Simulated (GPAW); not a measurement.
Ta2CN:

```xyz
4
Lattice="3.1468 0.0000 0.0000 0.0000 3.1468 0.0000 0.0000 0.0000 4.4577" Properties=species:S:1:pos:R:3 pbc="T T T"
Ta    1.5734    1.5734    2.2288
Ta    0.0000    0.0000    0.0000
N     1.5734    1.5734    0.0000
C     0.0000    0.0000    2.2288
```

The cell comes from a database or a generator and needn't be the stable form of this composition.

Program: GPAW 26.7.0. Alike in all runs: task band structure; potentials or basis PAW data sets generated in the run's folder for this functional, pw; no spin polarisation; cell as given; k mesh 7 × 7 × 5; cutoff (eV) 800; smearing fermi-dirac 0.05 eV.

Task: Order these runs on this cell by their pressure, lowest first.
A. level PBEsol+U; U Ta d U = 3 eV
B. level PBEsol+U; U Ta d U = 8 eV
C. level PBEsol
D. level PBEsol+U; U Ta d U = 2 eV
E. level PBEsol+U; U Ta d U = 4 eV

Result: C (-9.8 GPa), D (-5.0 GPa), A (-2.4 GPa), E (0.3 GPa), B (13.3 GPa).

Caveats: U without spin polarisation on a metal has little footing (some runs).

Wall time of the runs with 4 atoms in the input: PBEsol band structure, 49 s; PBEsol+U band structure (4 runs), 50 to 55 s each. They ran on one thread of AMD EPYC 9R45 (Zen 5). Each time covers all that its run computed. The hosts were shared with other jobs, which can slow a run.
